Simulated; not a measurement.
**Mn3Si: single point with PBE**

Crystal: Mn3Si.

```xyz
4
Lattice="0.0000 2.8610 2.8610 2.8610 0.0000 2.8610 2.8610 2.8610 0.0000" Properties=species:S:1:pos:R:3 pbc="T T T"
Mn    4.2915    4.2915    4.2915
Mn    1.4305    1.4305    1.4305
Mn    2.8610    2.8610    2.8610
Si    0.0000    0.0000    0.0000
```

| Item | Value |
| --- | --- |
| Program | unnamed code |
| Task | single point |
| Functional | PBE |
| Potentials or basis | built-in PAW |
| Cutoff | 420 eV (not typed: the program's choice for these potentials) |
| k mesh | 8 × 8 × 8 |
| Occupations | gaussian, width 0.015 eV |
| Spin | collinear spin, ferromagnetic start |
| Starting moments | [4.0, 4.0, 4.0, 0.0] μB |

```json
{"Pressure": "-8.0 GPa", "Band gap on the k mesh": "none (metal or under the smearing width)", "Net moment": "1.01 μB per cell", "Absolute moment": "4.60 μB per cell", "Site moments": "Mn -0.84, +2.61; Si +0.04 μB"}
```

Levels at points of the mesh, in eV from the Fermi level:
Spin up:
| k point | band 23 | band 24 | band 25 | band 26 | band 27 | band 28 |
| --- | --- | --- | --- | --- | --- | --- |
| (0.00, 0.00, 0.00) | -0.13 | 0.81 | 0.81 | 0.81 | 1.28 | 1.28 |
| (0.00, 0.00, -0.50) | -0.44 | -0.44 | -0.28 | -0.28 | 0.57 | 0.57 |
| (0.00, -0.50, -0.50) | -1.04 | -0.13 | -0.13 | 0.17 | 0.85 | 0.89 |
Spin down:
| k point | band 21 | band 22 | band 23 | band 24 | band 25 | band 26 | band 27 | band 28 |
| --- | --- | --- | --- | --- | --- | --- | --- | --- |
| (0.00, 0.00, 0.00) | -1.37 | 0.02 | 0.02 | 0.02 | 0.79 | 0.79 | 1.94 | 1.94 |
| (0.00, 0.00, -0.50) | -1.93 | -1.20 | -1.18 | -1.18 | 0.96 | 0.96 | 1.48 | 1.75 |
| (0.00, -0.50, -0.50) | -1.97 | -0.84 | -0.84 | -0.22 | 0.65 | 0.74 | 0.92 | 1.20 |

Run time: 9.7 s on 2 threads of AMD EPYC 9R45 96-Core Processor (Zen 5), with other jobs on the host, peak memory 0.61 GiB.

Caveat: the starting moments weren't kept.
